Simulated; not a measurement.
Below is the output of a Python script on the program through its Python package that makes a single point of HBr, space group P1. Write a script that gives it. Level of theory: LDA, PAW, the default cutoff (420 eV here), 6×4×4 k-points, fixed occupations.

```yaml
crystal:
  lattice:
    - [3.35378, 0.00000, 0.00000]
    - [1.67689, 4.03881, 0.00000]
    - [1.67689, 0.00000, 4.25440]
  atoms:
    - { symbol: H, position: [0.98347, 0.00126, 0.00347] }
    - { symbol: Br, position: [0.49296, 0.99728, 0.01125] }
```

```console
$ python scf_hbr.py
DeckWarning: basis.ecutwfc = 420 eV, auto-derived from the records' recommended cutoffs: set by H (normal level)
free energy      -2709.25731 eV
per atom         -1354.62865 eV
SCF iterations   6  (converged: True)
forces (eV/A)
  H    -0.6882    0.0571   -0.1166
  Br    0.6881   -0.0571    0.1166
2 atoms in the frame
```
(Warnings from the package without file and line.)

The script that was run (others could print the same):

Script `scf_hbr.py`:
```python
import dft
from pymatgen.core import Lattice, Structure
from pymatgen.io.ase import AseAtomsAdaptor


def main() -> None:
    pmg_structure = Structure(
        Lattice([(3.353776, 0.0, 0.0), (1.676888, 4.038815, 0.0), (1.676888, 0.0, 4.2544)]),
        ["H", "Br"],
        [
            (0.983473, 0.001257, 0.003471),
            (0.492958, 0.997276, 0.011254),
        ],
    )
    crystal = dft.Crystal.from_ase(AseAtomsAdaptor.get_atoms(pmg_structure))

    base = crystal.calculation().kpoints(6, 4, 4).functional("lda").occupations("fixed").forces()
    result = base.run(threads=1)
    report = result.report

    print(f"free energy      {report['free_energy_ev']:.5f} eV")
    print(f"per atom         {report['free_energy_ev'] / len(result.lattice.sites):.5f} eV")
    print(f"SCF iterations   {report['n_iterations']}  (converged: {report['converged']})")

    print("forces (eV/A)")
    for site, force in zip(result.lattice.sites, report["forces_ev_ang"]):
        print(f"  {site.symbol:2s} {force[0]:9.4f} {force[1]:9.4f} {force[2]:9.4f}")

    if result.unlabelled_reasons:
        print("not a label:", result.unlabelled_reasons)
    else:
        print(result.training_frame().splitlines()[0], "atoms in the frame")


if __name__ == "__main__":
    main()
```

Absolute energies stand on the zero of these potentials, so only differences at equal settings mean something. Within a few hundredths of an angstrom the cell has the higher group Cm; the lower one is a small distortion. This cell is a computed structure, which may not be the phase found in nature.

(Lines on the test bed's own set-up are left out of the output.)

Of two timed runs behind this (inputs of 2 atoms), the shorter took 1.7 s of wall time and the longer 2.9 s, on one thread (processor not recorded). The program was a development build.
